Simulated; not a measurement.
Density of states of MnSn$_{2}$ (I4/mcm, a = 6.644 Å, b = 6.644 Å, c = 5.413 Å, α = 90.00°, β = 90.00°, γ = 90.00°), in states per eV and primitive cell, averaged over bins of 0.5 eV. All numbers below come from an electronic-structure code, DFT PBE, scalar-relativistic, plane waves, PAW.

Plane waves to 420 eV, a k mesh through Γ of 8×8×8 on the computed 6-atom cell and Gaussian smearing (0.10 eV); collinear spin from starting moments 2.73 2.73 0 0 0 0 μB.

The cell is relaxed at this level. The states (both spins) are summed by tetrahedra on a 12×12×12 mesh at the self-consistent density. Energies are bin centres; the table starts no lower than −8 eV and ends at 6 eV, or lower where the solved bands end.

It is a metal at this level.

```tsv
E − E_F (eV)	total	Mn 3d down	Mn 3d up	Sn 5p down	Sn 5p up	Sn 5s up	Sn 5s down
-7.80	1.65	0.02	0.03	0.26	0.26	0.49	0.49
-7.30	1.72	0.03	0.05	0.25	0.25	0.53	0.53
-6.80	2.03	0.05	0.09	0.23	0.24	0.67	0.67
-6.30	2.22	0.07	0.13	0.19	0.19	0.77	0.78
-5.80	1.14	0.04	0.08	0.10	0.11	0.36	0.40
-5.30	0.67	0.02	0.04	0.09	0.09	0.16	0.21
-4.80	1.18	0.03	0.10	0.34	0.48	0.06	0.04
-4.30	2.06	0.07	0.26	0.66	0.72	0.11	0.09
-3.80	2.74	0.13	0.42	0.89	0.80	0.15	0.15
-3.30	3.93	0.15	1.26	0.90	1.05	0.18	0.18
-2.80	3.71	0.24	1.37	0.84	0.79	0.11	0.19
-2.30	6.63	0.35	3.71	0.94	1.18	0.10	0.15
-1.80	6.13	0.77	3.04	1.29	0.62	0.10	0.14
-1.30	6.91	0.98	3.70	1.06	0.72	0.15	0.10
-0.80	6.20	2.09	2.15	0.98	0.58	0.13	0.07
-0.30	3.83	1.63	0.64	0.76	0.47	0.12	0.06
0.20	4.18	1.71	0.77	0.56	0.61	0.27	0.07
0.70	3.89	1.79	0.51	0.39	0.66	0.28	0.04
1.20	4.12	2.05	0.35	0.37	0.75	0.26	0.12
1.70	5.35	3.19	0.21	0.47	0.71	0.22	0.29
2.20	3.85	1.33	0.18	0.68	0.86	0.17	0.33
2.70	3.44	0.77	0.16	0.77	0.96	0.12	0.23
3.20	3.62	0.55	0.12	1.02	1.03	0.14	0.18
3.70	3.31	0.36	0.11	0.94	1.04	0.09	0.10
4.20	3.70	0.32	0.09	1.24	1.14	0.07	0.09
4.70	3.79	0.25	0.09	1.12	1.35	0.05	0.04
5.20	3.54	0.21	0.06	1.12	1.15	0.03	0.04
5.70	3.74	0.19	0.05	1.18	1.03	0.03	0.03
```

The columns after the total are the main Löwdin projections on the occupied valence shells of the potentials; 2 others are left out. The rest of the total lies in those, in shells that are empty in the free atom, which aren't projected, and between the atoms.

Only parallel moments were tried here.

Only this magnetic start was tried.

Cost: 3 timed runs behind this (inputs of 2 to 29 atoms) needed 6.6 s to 3.5 min of wall time each, on 1 to 10 threads of Arm Neoverse V1 or Intel Xeon Platinum 8259CL (Skylake/Cascade Lake), where recorded. Launch command of the longest: `dft run input.yaml --threads 1 --pin off --max-ram 2560MiB --backend cpu --events-out ev --progress --plain --runs-dir out`. Some hosts were shared, and the program was a development build.
